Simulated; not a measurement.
HF on a (110) slab of CdS (F-43m (No. 216)), 4 planes, outer planes CdS (top) and CdS (bottom), 1 a cell of 48.4 Å², relaxed and still whole (its atoms last):

```xyz
18
Lattice="8.2751 0.0000 0.0000 0.0000 5.8514 0.0000 0.0000 0.0000 25.1364" Properties=species:S:1:pos:R:3 pbc="T T T"
Cd    2.0688    2.9257    8.0000
Cd    6.2063    2.9257    8.0000
S     4.1375    1.4628    8.0000
S     0.0000    1.4628    8.0000
Cd    4.1375    0.0000   10.0688
Cd    0.0000    0.0000   10.0688
S     6.2063    4.3885   10.0688
S     2.0688    4.3885   10.0688
Cd    6.2063    2.9882   12.2607
Cd    2.0688    2.8888   12.1393
S    -0.0226    1.4649   12.1559
S     4.1602    1.4649   12.1559
Cd    0.0108   -0.3168   13.8959
Cd    4.1268   -0.3168   13.8959
S     2.0688    4.2112   14.2952
S     6.2063    4.2999   14.4264
F     2.0688    1.4385   15.3497
H     2.0688    2.3907   15.1344
```

The calculation used DFT PBE+D3(BJ), scalar-relativistic, plane waves, PAW. Settings: cutoff 420 eV, Γ-centred mesh 2×3×1 on the computed 18-atom cell, Gaussian smearing of 0.05 eV; no spin polarisation. The cell repeats along c with a dipole correction in the vacuum.

It binds with 0.57 eV a molecule against the clean slab and the free molecule (no zero-point or thermal terms); its shortest contact is H–S 2.00 Å. Take first-order desorption with no barrier to adsorption, no reaction on the face and an assumed prefactor of 10^13 s⁻¹.

Task: How long does a molecule stay at 473 K?

Result: τ = ν⁻¹·exp(E/k_BT) with k_BT = 0.0408 eV: E/k_BT = 14.0, so τ ≈ 1×10^-7 s. At about one hit a site a second (10⁻⁶ mbar) the coverage is near τ × 1 s⁻¹, so a layer needs roughly 8×10^0 mbar.

Task: Where does its peak lie in a desorption experiment heated at 2 K/s?

Result: The peak obeys E/(k_B·T_p²) = (ν/β)·exp(−E/k_BT_p). Solving gives T_p ≈ 212 K (E/k_BT_p = 31.2). An error of 0.1 eV in E moves it by about 37 K, and larger molecules have larger prefactors, which lowers it.

Task: Is this physisorption or chemisorption?

Result: The tightest contact, H–S 2.00 Å, is 1.47 times the sum of covalent radii, and deformation and lateral interaction add up to +0.07 eV; about 0.01 e cross the plane between them. This is physisorption.

The clean reference is an ideal cut relaxed in this small cell. Real faces with dangling bonds reconstruct or are passivated, and a lower clean face would weaken the binding, shorten τ and lower T_p.

The reference crystal is the zinc-blende form of CdS, which isn't its usual structure.

Wall time of the runs, where recorded: PBE+D3(BJ) cell relaxation (2 atoms), 2.3 s on 4 threads; PBE+D3(BJ) single point (3 runs, 2 to 18 atoms), 1.7 to 22 s each on 4 threads; PBE+D3(BJ) relaxation (5 runs, 2 to 18 atoms), 27 s to 9.1 min each on 1 to 4 threads. They ran on various AMD EPYC and Arm Neoverse processors (where recorded). Launch command of the longest: `dft run input.yaml --threads 4 --pin off --max-ram 10240MiB --backend cpu --events-out ev --progress --plain --runs-dir out`. Each time covers all that its run computed. Some hosts were shared, and the program was a development build.
